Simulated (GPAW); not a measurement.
Set up this calculation in GPAW 26.7.0, as an ASE script.

- Task: relaxation of cell and atoms
- Functional: revPBE
- Dispersion: D4
- Potentials or basis: the program's PAW data sets (release 1.2.1) made for this functional
- Cutoff: 600 eV
- Basis: pw
- k mesh: 9 × 9 × 9
- Occupations: fermi-dirac, width 0.05 eV
- Spin: no spin polarisation
- Maxiter: 150
- Optimizer: LBFGS
- Fmax: 0.01 eV/Å
- Max steps: 100
- Convergence: density=1e-05 forces=0.0001

The structure of Pb lies in POSCAR:

```
Pb
1.0
    0.0000000000      2.4750200000      2.4750200000
    2.4750200000      0.0000000000      2.4750200000
    2.4750200000      2.4750200000      0.0000000000
Pb
1
Direct
    0.0000000000      0.0000000000      0.0000000000
```

The input as run:

run.py

```python
from ase.calculators.mixing import SumCalculator
from ase.filters import FrechetCellFilter
from ase.io import read, write
from ase.optimize import LBFGS
from dftd4.ase import DFTD4
from gpaw import GPAW, PW

atoms = read('POSCAR')

calc = GPAW(mode=PW(600),
            xc='revPBE',
            kpts={'size': (9, 9, 9), 'gamma': True},
            occupations={'name': 'fermi-dirac', 'width': 0.05},
            nbands=14,
            convergence={'density': 1e-05, 'forces': 0.0001},
            maxiter=150,
            txt='gpaw.txt')
atoms.calc = SumCalculator([calc, DFTD4(method='revpbe')])
opt = LBFGS(FrechetCellFilter(atoms), trajectory='relax.traj', logfile='-')
done = opt.run(fmax=0.01, steps=100)
calc.write('gs.gpw')
write('result.traj', atoms)
print('Converged:', done)
print('Cell:', atoms.cell.cellpar().round(4))
print('Volume:', round(atoms.get_volume(), 4))
print(atoms.get_scaled_positions().round(5))
```

Potentials or basis: the program's PAW data sets (release 1.2.1) made for this functional, pw.

Command:

```sh
$ OMP_NUM_THREADS=1 python run.py
```

It gave:

```yaml
Relaxed_volume: 30.34 Å³/atom
Relaxed_cell: a = 3.501 Å, b = 3.501 Å, c = 3.501 Å, α = 60.00°, β = 60.00°, γ = 60.00°
Space_group_after_relaxing_to_0.05_Å: Fm-3m (No. 225)
Energy_gained_by_relaxing: 0.0 meV/atom
Ionic_steps: 2
Pressure_after_relaxing: 0.0 GPa
Band_gap_on_the_k_mesh: none (metal or under the smearing width)
Dispersion_energy_per_atom: -0.597 eV
```

Caveat: the real-space grid changes only in steps as the cell moves; pairwise dispersion overbinds metals, which lowers pressure and volume.

It took 13 s on 1 thread of Arm Neoverse V1 (shared host), peak memory 0.15 GiB.
